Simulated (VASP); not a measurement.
Something may be wrong with this VASP 6.6.1 calculation of HgS.

File INCAR:

```
PREC = Accurate
ENCUT = 520
EDIFF = 1E-6
ISMEAR = -1
SIGMA = 0.05
LREAL = F
LASPH = T
NELM = 51
ALGO = Normal
ISIF = 2
LWAVE = F
LCHARG = F
GGA = PE
LHFCALC = T
AEXX = 0.05
PRECFOCK = Fast
HFRCUT = -1
NBANDS = 16
IMIX = 1
AMIX = 1.5
BMIX = 1E-4
```

KPOINTS

```
regular mesh
0
Gamma
  4 4 4
```

File POSCAR:

```
HgS
1.0
    0.0000000000      2.9258500000      2.9258500000
    2.9258500000      0.0000000000      2.9258500000
    2.9258500000      2.9258500000      0.0000000000
Hg S
1 1
Direct
    0.0000000000      0.0000000000      0.0000000000
    0.7500000000      0.7500000000      0.7500000000
```

Potentials or basis: VASP PAW PBE potentials, release 64 (Hg, S).

The run is started by

```console
$ cat potpaw_PBE.64/Hg/POTCAR potpaw_PBE.64/S/POTCAR > POTCAR
$ mpirun -np 1 vasp_std > vasp.out
```

OUTCAR:

```text
PREC = Accurate
   ENCUT = 520
   EDIFF = 1E-6
   ISMEAR = -1
   LREAL = F
   LASPH = T
   NELM = 51
   ISIF = 2
   GGA = PE
   LHFCALC = T
   AEXX = 0.05
   PRECFOCK = Fast
   IMIX = 1
   AMIX = 1.5

 ion  position               nearest neighbor table
   1  0.000  0.000  0.000-   2 2.53   2 2.53   2 2.53   2 2.53
[... 178 lines left out ...]

  FORCE on cell =-STRESS in cart. coord.  units (eV):
  Direction    XX          YY          ZZ          XY          YZ          ZX
  --------------------------------------------------------------------------------------
  -------------------------------------------------------------------------------------
  Total     2021.5819747   2021.5819747   2021.5819747      0.0000000      0.0000000     -0.0000000
  in kB    64657.0329456  64657.0329456  64657.0329456      0.0000000      0.0000000     -0.0000000
  external PRESSURE =   64657.0329456 kB  Pullay stress =       0.0000000 kB

 VOLUME and BASIS-vectors are now :
 -----------------------------------------------------------------------------
  energy-cutoff  :      520.00
  volume of cell :       50.09
      direct lattice vectors                 reciprocal lattice vectors
     0.000000000  2.925850000  2.925850000    -0.170890510  0.170890510  0.170890510
     2.925850000  0.000000000  2.925850000     0.170890510 -0.170890510  0.170890510
     2.925850000  2.925850000  0.000000000     0.170890510  0.170890510 -0.170890510

 POSITION                                       TOTAL-FORCE (eV/Angst)
 -----------------------------------------------------------------------------------
      0.00000      0.00000      0.00000         0.000000      0.000000      0.000000
      4.38877      4.38877      4.38877        -0.000000     -0.000000     -0.000000
 -----------------------------------------------------------------------------------
    total drift:                               -2.892946     -1.282821     -0.925313

  FREE ENERGIE OF THE ION-ELECTRON SYSTEM (eV)
  ---------------------------------------------------
  free  energy   TOTEN  =     -8495.5050337457 eV

  energy  without entropy=    -8495.5050337457  energy(sigma->0) =    -8495.50503375
```

On the terminal:

```text
POSCAR found type information on POSCAR HgS
 POSCAR found :  2 types and       2 ions
 scaLAPACK will be used
[... 26 lines left out ...]

 soft stop encountered!  aborting job ...
 deleting file STOPCAR
```

**Question.** What happened, and what is wrong with the input?

**Answer.** The calculation hadn't finished when its time ran out. The input holds a flaw that was put in on purpose: mixing far too strong (IMIX = 1; AMIX = 1.5; BMIX = 0.0001).

The PBE0(alpha) single point behind this (2 atoms in its input) was stopped at its time limit after 5.4 min of wall time on one MPI rank of AMD EPYC 9R45 (Zen 5). The host was shared with other jobs.
